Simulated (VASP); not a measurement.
A run of VASP 6.6.1 is set up as follows.

File INCAR:

```
SYSTEM = YS
PREC = Accurate
ENCUT = 700
EDIFF = 1E-7
ISMEAR = 0
SIGMA = 0.02
LREAL = .FALSE.
LASPH = .TRUE.
NELM = 80
ALGO = Fast
ISIF = 2
LWAVE = .FALSE.
LCHARG = .FALSE.
GGA = PS
```

KPOINTS

```
regular mesh
0
G
  8 8 8
  0 0 0
```

Contents of POSCAR:

```
YS
1.0
    0.0000000000      2.7436500000      2.7436500000
    2.7436500000      0.0000000000      2.7436500000
    2.7436500000      2.7436500000      0.0000000000
Y S
1 1
Direct
    0.5000000000      0.5000000000      0.5000000000
    0.0000000000      0.0000000000      0.0000000000
```

Potentials or basis: VASP PAW PBE potentials, release 64 (Y_sv, S).

The run is started by

```console
$ cat potpaw_PBE.64/Y_sv/POTCAR potpaw_PBE.64/S/POTCAR > POTCAR
$ mpirun -np 1 vasp_std > vasp.out
```

(1) What does it give for the pressure?

(2) Predict the band gap on the k mesh.

## Answers

(1) -1.4 GPa.

(2) none (metal or under the smearing width).

Caveat: the PAW data sets were made with another functional, which shifts forces and pressure a little.

The PBEsol single point behind this (2 atoms in its input) took 24 s on one MPI rank of Intel Xeon 6975P-C (Granite Rapids). The host was shared with other jobs, which can slow a run.
